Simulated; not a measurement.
## Response of GeAs to small distortions

```yaml
crystal:
  lattice:
    - [-1.85750, 1.85750, 2.91600]
    - [1.85750, -1.85750, 2.91600]
    - [1.85750, 1.85750, -2.91600]
  atoms:
    - { symbol: Ge, position: [0.00000, 0.00000, 0.00000] }
    - { symbol: As, position: [0.41400, 0.41400, 0.00000] }
```

Atoms are numbered in the order listed.

The cell comes from COD entry 1528444, which wasn't checked; take it as a given geometry.

Theory: DFT, PBE, all-electron LAPW, scalar-relativistic.

Numerical set-up: a Γ-centred 13×13×15 k mesh, Fermi–Dirac smearing of 0.05 eV, basis error target 1 meV/atom, no spin polarisation; this mesh doesn't keep the crystal's whole symmetry, which leaves small spurious terms.

The unchanged cell is at 3.61 GPa.

In a metal, stresses and small energies carry noise from the k mesh.

x, y and z are the Cartesian axes of the cell as listed; fractional coordinates follow a strain, and an engineering shear is twice the off-diagonal strain component.

(1) With this change (z strained by +3 % at fixed volume), what becomes of the energy and stress and forces?

With z strained by -1.5 % at fixed volume: energy change +19 meV/atom; stress change (xx, yy, zz, yz, xz, xy) -1.58, -1.58, 3.79, -0.01, -0.01, 0.12 GPa, compression positive; change of the force on Ge1 (-0.002, -0.002, -0.303) eV/Å.

With atom 1 (Ge) moved by (0.0000, 0.0000, 0.0300) Å: energy change +12 meV/atom; stress change (xx, yy, zz, yz, xz, xy) -0.23, -0.23, 2.05, -0.01, -0.01, 0.03 GPa, compression positive; change of the force on Ge1 (-0.001, -0.001, -0.311) eV/Å.

(2) What force constant does this one finite step give for Ge1 along its displacement (all its periodic images move with it)?

Results:

(1) Energy change -10 meV/atom; stress change (xx, yy, zz, yz, xz, xy) 3.34, 3.34, -6.12, -0.01, -0.01, 0.00 GPa, compression positive; change of the force on Ge1 (0.002, 0.002, 0.500) eV/Å.

(2) k = −ΔF·u/|u|² = 10.37 eV/Å², so the force pulls the atom back.

Run times: 4 timed runs behind this (inputs of 2 atoms) took 7.4 to 14 min of wall time each, on one thread (processor not recorded). The program was a development build.
